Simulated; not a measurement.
**Stiffness of LiPb from strained cells**

```
CELL_PARAMETERS angstrom
3.52626 0.00000 0.00000
0.00000 3.52626 0.00000
0.00000 0.00000 3.52626
ATOMIC_POSITIONS crystal
Li 0.00000 0.00000 0.00000
Pb 0.50000 0.50000 0.50000
```

Atoms are numbered in the order listed.

The cell is the one relaxed in the Materials Project (mp-2314), not relaxed further here; entries there can be hypothetical.

No spin–orbit coupling, which matters for the heavy atoms here.

Theory: DFT, r2SCAN, all-electron LAPW, scalar-relativistic.

Settings: a Γ-centred 12×12×12 k mesh, Fermi–Dirac smearing of 0.05 eV, basis error target 0.25 meV/atom, no spin polarisation.

The unstrained cell is at 0.59 GPa. Large strains and very small stresses are left out. Each strain is applied once, with fractional coordinates held (clamped ions), and σ below is the change of stress, positive in tension. One finite strain gives stress–strain coefficients at this pressure with an error of the order of the strain times third-order constants, a few per cent for each per cent of strain. In a metal the k mesh adds noise of tens of per cent to soft shears.

Problem. With z strained by -3 % at fixed volume, the run gives σzz − σxx = -0.69 GPa and εzz − εxx = -0.0453. Which stiffness follows?

Solution. C11 − C12 = (σzz − σxx)/(εzz − εxx) = 15 GPa.

Problem. With equal xy, yz and zx engineering shear strains of +1.5 %, the run gives σxy = 0.30 GPa and γxy = 2εxy = 0.0150. Which stiffness follows?

Solution. C44 (clamped ions) = σxy/γxy = 20 GPa.

Problem. Scaling the volume by 0.9750 and 1.0250 gives 1.60 GPa and -0.30 GPa. Combine this with the best C11 − C12 to estimate C11 and C12.

Solution. B = −ΔP/Δln V = 38.1 GPa = (C11 + 2 C12)/3; with C11 − C12 = 15.2 GPa, C11 = B + (2/3)(C11 − C12) = 48 GPa and C12 = B − (C11 − C12)/3 = 33 GPa.

Run times: 5 timed runs behind this (inputs of 2 atoms) took 16 to 25 s of wall time each (median 17 s), on one thread of Arm Neoverse V2 (where recorded). Launch command of the longest: `dft run input.yaml --threads 1 --pin off --max-ram 2048MiB --backend cpu --events-out ev --progress --plain --runs-dir out`. Some hosts were shared with other jobs. The program was a development build.
